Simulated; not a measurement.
TeH₂O₄: ¹⁷O NMR of the central transition

Cell: a computed structure from the Materials Project (it need not be an observed phase).

Space group P2_1/c (No. 14); a = 5.8950, b = 4.8531, c = 5.2249 Å, β = 116.15°.

```
site  Wyckoff  site symmetry       x       y       z
  Te       2a             -1  0.0000  0.5000  0.5000
   H       4e              1  0.6084  0.2597  0.1980
  O7       4e              1  0.6634  0.3650  0.3760
 O11       4e              1  0.1107  0.1867  0.3585
```

One atom of each set is listed.

The numbers come from a DFT calculation (r2SCAN, plane waves and PAW (field gradients read without the response of the frozen cores, which leaves them typically 4 to 6 % off), scalar-relativistic, 500 eV cutoff, Γ-centred 4×4×5 k-points, Fermi–Dirac smearing 0.02 eV).

¹⁷O has I = 5/2 and Q = -25.58 mb (Pyykkö 2018); at 14.1 T its Larmor frequency is ν₀ = 81.4 MHz. Only the quadrupole interaction is simulated: positions count from each site's isotropic chemical shift, and J coupling is left out, as are shift anisotropy and dipolar coupling, which fast spinning averages.

Question: Give C_Q, η, the quadrupolar product P_Q = |C_Q|(1 + η²/3)^½, the second-order isotropic shift and the breadth of the pattern (fast magic-angle spinning) for each O site.

Answer: 

| site | first shell | C_Q (MHz) | η | P_Q (MHz) | δ_QIS (ppm) | breadth (kHz) |
| --- | --- | --- | --- | --- | --- | --- |
| O7 | 1 H at 0.98 Å, 1 Te at 1.91 Å; also 1 H at 1.94 Å | 9.00 | 0.80 | 9.91 | -88.8 | 16.4 |
| O11 | 2 Te at 1.92–1.93 Å, angle 136° | -9.70 | 0.53 | 10.2 | -93.4 | 17.6 |

δ_QIS = −(ν_Q²/30ν₀²)[I(I+1) − 3/4](1 + η²/3) × 10⁶ ppm with ν_Q = 3|C_Q|/[2I(2I−1)]; it falls as 1/B₀² in ppm, and the breadth as 1/B₀ in kHz.

The broadest static pattern spans 54 kHz. The table holds for spinning faster than that; slower spinning leaves sidebands.

At O11 V_zz runs parallel to the line that joins its two neighbours (within 1°).

Without spin–orbit coupling the gradients at and beside Te can be off by some per cent, at some sites by more.

The run behind this (14 atoms in its input) took 30 s on one thread of Intel Xeon Platinum 8488C (Sapphire Rapids), with a peak memory of 0.82 GiB. Launch command: `dft run input.yaml --threads 1 --pin off --max-ram 3072MiB --backend cpu --events-out ev --progress --plain --runs-dir out`. The host was shared, and the program was a development build.
